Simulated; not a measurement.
Te$_{2}$Pd: a prediction, then the measurements

All numbers below come from DFT PBE, scalar-relativistic, plane waves, PAW.

Plane waves to 420 eV, a k mesh through Γ of 12×12×10 on the computed 3-atom cell and Gaussian smearing (0.10 eV); no spin polarisation.

Relaxed structure:

```xyz
3
Lattice="4.1034 0.0000 0.0000 -2.0517 3.5537 0.0000 0.0000 0.0000 5.2035" Properties=species:S:1:pos:R:3 pbc="T T T"
Te    0.0000    2.3691    1.3672
Te    2.0517    1.1846    3.8363
Pd    0.0000    0.0000    0.0000
```

| Item | Value |
| --- | --- |
| Space group | P-3m1 (No. 164) |
| Volume per atom | 25.29 Å³ |
| Formation energy from the elements' standard states (uncorrected) | -0.327 eV/atom |
| Kohn–Sham band gap | none (metal) |
| Density of states at the Fermi level | 1.4 states/eV per cell |
| Orbital (Löwdin) character within 0.5 eV of the Fermi level | Te 5p 72 %, Pd 4d 20 %, unprojected 4 % |
| Bader charge by site (e) | Te (2 in the cell) 0.10, Pd (1 in the cell) -0.20 |

Spin-orbit coupling is left out, which matters for the bands of heavy elements.

**Against measurements.**

Against the measured lattice constant a of Te2Pd, 4.0441 Å (300 K; powder; “Superconducting and structural properties of the type-I superconductor PdTe2 under high pressure”, 2021, arxiv:2108.05304), the calculated 4.103 Å is off by +1.5 %. Measured lattice constant c of Te2Pd: 5.1511 Å (300 K; powder; “Superconducting and structural properties of the type-I superconductor PdTe2 under high pressure”, 2021, arxiv:2108.05304). This calculation gives 5.203 Å (+1.0 %). The calculation is for 0 K without zero-point motion.

It was relaxed from a cell as deposited in COD. Löwdin shares on free-atom orbitals overweight diffuse shells.

Wall times with 3 atoms in the input, where recorded: PBE single point, 64 s; PBE cell relaxation, 75 s. They ran on one thread of AMD EPYC 7R43 (Zen 3). Launch command: `dft run input.yaml --threads 1 --pin off --max-ram 2560MiB --backend cpu --events-out ev --progress --plain --runs-dir out`. Each time covers all that its run computed. The hosts were shared, and the program was a development build.
